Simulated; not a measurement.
TiAu:

```
CELL_PARAMETERS angstrom
2.98648 0.00000 0.00000
-1.49324 2.58636 0.00000
0.00000 0.00000 4.55402
ATOMIC_POSITIONS crystal
Au 0.33333 0.66667 0.50000
Ti 0.00000 0.00000 0.00000
```

Measurements of this composition are mostly on another form, of space group No. 51.

| Item | Value |
| --- | --- |
| Program | unnamed code |
| Task | single point |
| Functional | PBE |
| Potentials or basis | all-electron LAPW, scalar-relativistic |
| Cutoff | 238 eV (chosen from the basis error) |
| Basis error allowed | 0.001 eV/atom |
| k mesh | 10 × 10 × 6 |
| Occupations | fermi-dirac, width 0.05 eV |
| Spin | no spin polarisation |

On this cell: pressure -1.2 GPa; largest force under 0.003 eV/Å; band gap on the k mesh none (metal or under the smearing width).

The same run follows on a disturbed copy (atoms moved at random, drawn with an rms of 0.05 Å):

```
CELL_PARAMETERS angstrom
2.98648 0.00000 0.00000
-1.49324 2.58636 0.00000
0.00000 0.00000 4.55402
ATOMIC_POSITIONS crystal
Au 0.32064 0.65722 0.50385
Ti 0.01452 0.01342 0.99395
```

Problem. What does the disturbed cell give?

Solution. The energy (extrapolated to zero smearing) moves by +6.1 meV/atom; pressure -0.9 GPa; largest force 0.304 eV/Å; band gap on the k mesh none (metal or under the smearing width).

Forces on the atoms (eV/Å):
```
Au   0.093  0.131 -0.258
Ti  -0.093 -0.131  0.258
```

Stress tensor (GPa, compression positive):
```
-1.68 -0.68 -0.07
-0.68 -0.06 -0.12
-0.07 -0.12 -1.03
```

Timing: of two timed runs behind this (PBE single point; inputs of 2 atoms), the shorter took 32 s of wall time and the longer 2.8 min, on one thread of Arm Neoverse V2. Launch command: `dft run input.yaml --threads 1 --pin off --max-ram 3072MiB --backend cpu --events-out ev --progress --plain --runs-dir out`. The hosts were shared with other jobs. The program was a development build.
